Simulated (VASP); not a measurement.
ScF3:

```
Sc F
1.0
     4.01245    0.00000    0.00000
     0.00000    4.01245    0.00000
     0.00000    0.00000    4.01245
Sc F
1 3
Direct
  0.00000 0.00000 0.00000
  0.00000 0.00000 0.50000
  0.00000 0.50000 0.00000
  0.50000 0.00000 0.00000
```

| Quantity | Value |
| --- | --- |
| Program | VASP 6.6.1 |
| Task | relaxation of cell and atoms |
| Functional | vdW-DF2 |
| Potentials or basis | VASP PAW PBE potentials, release 64 (Sc_sv, F) |
| Cutoff | 600 eV |
| k mesh | 7 × 7 × 7 |
| Occupations | fermi-dirac, width 0.05 eV |
| Spin | no spin polarisation |

At the start: pressure 6.7 GPa; volume 16.15 Å³/atom.

Problem. How do energy, volume and symmetry change on relaxing?

Solution. Over 3 steps the energy falls by 21.8 meV/atom and the volume is 17.25 Å³/atom (+6.8 %); space group Pm-3m (No. 221, to 0.05 Å).

The path:
| step | energy change (eV) | largest force (eV/Å) | pressure (GPa) | volume (Å³) |
| --- | --- | --- | --- | --- |
| 1 | 0.0000 | 0.0000 | 6.73 | 64.60 |
| 2 | -0.0700 | 0.0000 | -2.52 | 71.15 |
| 3 | -0.0871 | 0.0000 | 0.04 | 69.00 |

Final structure:
```
CELL_PARAMETERS angstrom
4.10164 0.00000 0.00000
0.00000 4.10164 0.00000
0.00000 0.00000 4.10164
ATOMIC_POSITIONS crystal
Sc 0.00000 0.00000 0.00000
F 0.00000 0.00000 0.50000
F 0.00000 0.50000 0.00000
F 0.50000 0.00000 0.00000
```

Caveat: the PAW data sets were made with another functional, which shifts forces and pressure a little.

Run time: the vdW-DF2 cell relaxation behind this (4 atoms in its input) took 3.1 min of wall time on one MPI rank of Intel Xeon Platinum 8488C (Sapphire Rapids). Launch command: `mpirun -np 1 vasp_std > vasp.out`. The host was shared with other jobs.
